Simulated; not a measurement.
Runs of the program on ZrS. Symmetry: Fm-3m, No. 225, cubic system. The conventional cell has a = 5.250 Å, b = 5.250 Å, c = 5.250 Å, α = 90.00°, β = 90.00°, γ = 90.00°. Around Zr (site symmetry m-3m) lie 6 S at 2.62 Å. S (site symmetry m-3m) is surrounded by 6 Zr at 2.62 Å.

| task | level | cell | k mesh | cutoff (eV) | smearing | basis error allowed | mesh quality | gap on the mesh (eV) | pressure (GPa) |
| --- | --- | --- | --- | --- | --- | --- | --- | --- | --- |
| band structure | PBEsol | as given | 9 × 9 × 9 | 212 | fermi-dirac 0.05 eV | 0.001 eV/atom | not flagged | - | -6.4 |
| single point | PBE | as given | 4 × 4 × 4 | 180 | fermi-dirac 0.03 eV | 0.004 eV/atom | coarse | none | -2.0 |
| single point | PBE | as given | 9 × 9 × 9 | 212 | gaussian 0.017 eV | 0.001 eV/atom | not flagged | none | -1.7 |
| elastic constants | PBE | as given | 7 × 7 × 7 | 224 | fermi-dirac 0.05 eV | 0.001 eV/atom | coarse | none | -1.5 |
| single point | PBE | as given | 9 × 9 × 9 | 212 | gaussian 0.026 eV | 0.001 eV/atom | not flagged | none | -1.7 |
| relaxation of cell and atoms | PBE+D3(BJ) | relaxed | 9 × 9 × 9 | - | fermi-dirac 0.05 eV | 0.001 eV/atom | not flagged | - | 0.0 |
| band structure | revPBE | as given | 9 × 9 × 9 | 212 | fermi-dirac 0.05 eV | 0.001 eV/atom | not flagged | - | 0.2 |
| single point | PBE | as given | 9 × 9 × 9 | 212 | gaussian 0.028 eV | 0.001 eV/atom | not flagged | none | -1.7 |
| band structure | RPBE | as given | 9 × 9 × 9 | 212 | fermi-dirac 0.05 eV | 0.001 eV/atom | not flagged | - | (a) |
| single point | PBE | as given | 4 × 4 × 4 | 180 | fermi-dirac 0.06 eV | 0.004 eV/atom | coarse | none | (b) |
| phonons | PBEsol | as given | 7 × 7 × 7 | 224 | fermi-dirac 0.05 eV | 0.001 eV/atom | coarse | none | - |
| single point | PBE | as given | 9 × 9 × 9 | 212 | gaussian 0.024 eV | 0.001 eV/atom | not flagged | none | -1.7 |

Alike in all rows: potentials or basis all-electron LAPW, scalar-relativistic; no spin polarisation.

Q: Fill in the values left out.

A: (a) 0.9; (b) -1.9.

Caveats: some runs use coarse meshes; the k mesh is thin for a metal, which can move the energy by tens of meV per atom (some runs); a metal's response needs a denser mesh (some runs); elastic constants of metals need much finer meshes, so these are rough (some runs).

A k mesh can miss the band edges, and the runs leave out spin-orbit coupling on Zr.

A gap of «none» marks a metal or a gap under the smearing width.

Wall times: PBE single point (6 runs, 2 atoms), 1.3 to 5.3 s each; PBEsol band structure (2 atoms), 7.6 s; revPBE band structure (2 atoms), 8.8 s; RPBE band structure (2 atoms), 11 s; PBE+D3(BJ) cell relaxation (2 atoms), 19 s; PBEsol phonon run, 23 s; PBE elastic-constant run (2 atoms), 35 s. They ran on one thread of Arm Neoverse V2. Launch command: `dft run input.yaml --threads 1 --pin off --max-ram 3072MiB --backend cpu --events-out ev --progress --plain --runs-dir out`. Each time covers all that its run computed. The hosts were shared with other jobs. The program was a development build.
